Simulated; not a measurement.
# Ta3Au: settings compared

Input:

```yaml
crystal:
  lattice:
    - [5.254223, 0.0, 0.0]
    - [0.0, 5.254223, 0.0]
    - [0.0, 0.0, 5.254223]
  atoms:
    - { symbol: Ta, position: [0.25, 0.0, 0.5] }
    - { symbol: Ta, position: [0.5, 0.75, 0.0] }
    - { symbol: Ta, position: [0.75, 0.0, 0.5] }
    - { symbol: Ta, position: [0.5, 0.25, 0.0] }
    - { symbol: Ta, position: [0.0, 0.5, 0.75] }
    - { symbol: Ta, position: [0.0, 0.5, 0.25] }
    - { symbol: Au, position: [0.0, 0.0, 0.0] }
    - { symbol: Au, position: [0.5, 0.5, 0.5] }
  symmetry: { tolerance: 0.0003 }
kpoints:
  mp_grid: { grid: [4, 4, 4], shift: [0, 0, 0] }
magnetization:
  spin_polarized: false
scf:
  occupations: { method: fermi_dirac }
hamiltonian:
  pseudopotentials: { kind: paw }
  xc: pbe
basis:
  ecutwfc: 420
output:
  forces: true
  stress: true
  eigenvalues: true
relax:
  max_steps: 40
  cell: {}
```

The command:

```bash
dft run input.yaml --threads 1 --pin off --max-ram 2560MiB --backend cpu --events-out ev --progress --plain --runs-dir out
```

Origin of the cell: a database entry, scaled a little.

The smearing width isn't typed, so it takes its default of 0.1 eV.

Output of this run (shortened):

```
SCF iter   1: F=—  HF=-85892.809383 eV  Δρ=6.83e-3  dr2=6.35e-2  defer=3
SCF iter   2: F=—  HF=-85892.797564 eV  Δρ=3.99e-3  dr2=2.22e-2  defer=3
SCF iter   3: F=—  HF=-85892.790813 eV  Δρ=6.39e-4  dr2=5.44e-4  defer=3
SCF iter   4: F=—  HF=-85892.790740 eV  Δρ=2.44e-4  dr2=5.06e-5  defer=3
SCF iter   5: F=—  HF=-85892.790814 eV  Δρ=2.82e-5  dr2=1.35e-6  defer=3
SCF iter   6: F=-85892.790814 eV  HF=-85892.790814 eV  Δρ=6.30e-6  dr2=5.74e-8
relax step   1: F+E_penalty+E_count = -85892.790814 eV  Δ(F+E_penalty+E_count) = +0.000e0 eV  max|allowed force component| = 2.571e-17 eV/Å  Δτ_max = 0.0000 Å  P = -1.984 GPa  Ω = 145.053 Å³ […]
relax step   2: F+E_penalty+E_count = -85892.691574 eV  Δ(F+E_penalty+E_count) = +9.924e-2 eV  max|allowed force component| = 5.488e-17 eV/Å  Δτ_max = 0.0000 Å  P = +7.474 GPa  Ω = 138.694 Å³ […]
relax step   3: F+E_penalty+E_count = -85892.800437 eV  Δ(F+E_penalty+E_count) = -9.623e-3 eV  max|allowed force component| = 2.256e-17 eV/Å  Δτ_max = 0.0000 Å  P = -0.112 GPa  Ω = 143.671 Å³ […]
relax step   4: F+E_penalty+E_count = -85892.800496 eV  Δ(F+E_penalty+E_count) = -5.891e-5 eV  max|allowed force component| = 2.915e-17 eV/Å  Δτ_max = 0.0000 Å  P = +0.002 GPa  Ω = 143.589 Å³ […]
relax step   5: F+E_penalty+E_count = -85892.799983 eV  Δ(F+E_penalty+E_count) = +5.129e-4 eV  max|allowed force component| = 3.596e-17 eV/Å  Δτ_max = 0.0000 Å  P = -0.001 GPa  Ω = 143.589 Å³  stress off target by 9.25e-4 GPa […]
SCF 5 converged in 5 iterations: F = -85892.799983 eV  dr2 = 3.73e-11
basis re-selected at this cell: Δ(F+E_penalty+E_count) = +5.129e-4 eV, ΔP = -0.003 GPa vs the last step (what re-selecting the basis moved, of the pressure what is left beyond the Pulay corre […]
SCF converged after 5 iterations
Free energy (F): -85892.799983 eV
Harris-Foulkes:  -85892.799983 eV  (|F-HF|=4.37e-11)
Internal energy: -85892.481769 eV  (E = F + TS)
E sigma→0 (E₀):  -85892.640876 eV
Entropy (-TS):   -0.318214 eV (-39.777 meV/atom)
Fermi energy:    19.525021 eV
--- Per-component energies (eV) ---
  E_band       = -1106.587243
  E_kinetic    = 3397.819526
  E_local      = -7267.909231  (includes V_loc(G=0)·N_el)
  E_nonlocal   = 225.251692
  E_hartree    = 2853.239998
  E_xc         = -1768.702298
  E_vxc        = -1777.538627  (∫ρ·V_xc dr)
  E_paw        = -69786.124469  (= ΣΔE_a)
  E_vpaw       = -1390.694593  (= ΣTr[D̂ρ^β])
  E_aug_tail   = 0.003747  (compensation charges beyond the density's cutoff)
  E_ewald      = -13546.060734
  E_smearing   = -0.318214  (= −TS)
  Σ components = -85892.799983   (vs F -85892.799983, Δ=0.00e0)
--- Forces (eV/Å), atoms counted from 1 ---
  atom   1  Ta     0.000000    -0.000000    -0.000000
  atom   2  Ta     0.000000    -0.000000    -0.000000
  atom   3  Ta    -0.000000     0.000000     0.000000
  atom   4  Ta    -0.000000     0.000000     0.000000
  atom   5  Ta    -0.000000    -0.000000     0.000000
  atom   6  Ta     0.000000     0.000000    -0.000000
  atom   7  Au     0.000000     0.000000     0.000000
  atom   8  Au     0.000000    -0.000000     0.000000
  max |Σ_I F_I| component: 9.40e-18 eV/Å
--- Stress (GPa, compression-positive) ---
       -0.000925      -0.000000       0.000000
       -0.000000      -0.000925      -0.000000
        0.000000      -0.000000      -0.000925
  P = ⅓ Tr σ = -0.0009 GPa (-0.009 kbar)
--- Relaxed structure (4 steps of the walk, 3 accepted, 1 SCFs on fresh bases) ---
  F+E_penalty+E_count = -85892.799983 eV   max|allowed force component| = 3.596e-17 eV/Å   (the final SCF, on the basis selected at the relaxed cell)
  cell:  # Å, volume = 143.5886 Å³
    - [5.236487, 0.0, 0.0]
    - [0.0, 5.236487, 0.0]
    - [0.0, 0.0, 5.236487]
  atoms:
    - { symbol: Ta, position: [0.25, 0.0, 0.5] }
    - { symbol: Ta, position: [0.5, 0.75, 0.0] }
    - { symbol: Ta, position: [0.75, 0.0, 0.5] }
    - { symbol: Ta, position: [0.5, 0.25, 0.0] }
    - { symbol: Ta, position: [0.0, 0.5, 0.75] }
    - { symbol: Ta, position: [0.0, 0.5, 0.25] }
    - { symbol: Au, position: [0.0, 0.0, 0.0] }
    - { symbol: Au, position: [0.5, 0.5, 0.5] }
```

The same input was run again with these changes:

1. `hamiltonian.xc` pbe → revpbe
2. `hamiltonian.pseudopotentials` { kind: paw } → { kind: nc }; `magnetization` { spin_polarized: false } → { noncollinear: true, spin_orbit: true }; `scf.lower_state_search` default → light; typed moments: none
3. `hamiltonian.hubbard` default → { sites: [{ species: Ta, l: d, u_eff: 4.0 }], double_counting: fll }; `crystal.symmetry` { tolerance: 0.0003 } → { detect: false }
4. `crystal.atoms[0].symbol` Ta → ta; `scf.max_iter` default → 100

```csv
run,end,SCF iterations,volume (Å³/atom),max force component (eV/Å),moment (μB),ΔE(σ→0) (meV/atom)
base,converged,29,17.95,0.000,–,0
1,converged,25,18.18,0.000,–,–
2,input refused,0,–,–,–,–
3,converged,51,18.31,0.000,–,–
4,input refused,0,–,–,–,–
```

Energies are compared only where functional, datasets, charge and starting cell are the same.

Caveats of the base run: no moments, though an odd count or open d shells may carry them; no spin-orbit coupling, though heavy elements are present; the k mesh is coarse if the cell is a metal; the relaxation held the start's symmetry, so the end may be a saddle point.

Run 1: forces of this functional can be a tenth off on datasets made under PBE.
Run 3: the displaced walk ended near the symmetry of the start; the program displaced the start to leave a saddle point.

The base run ran for 22 s of wall time on 1 CPU thread(s) of a shared host, from the program's own first density.
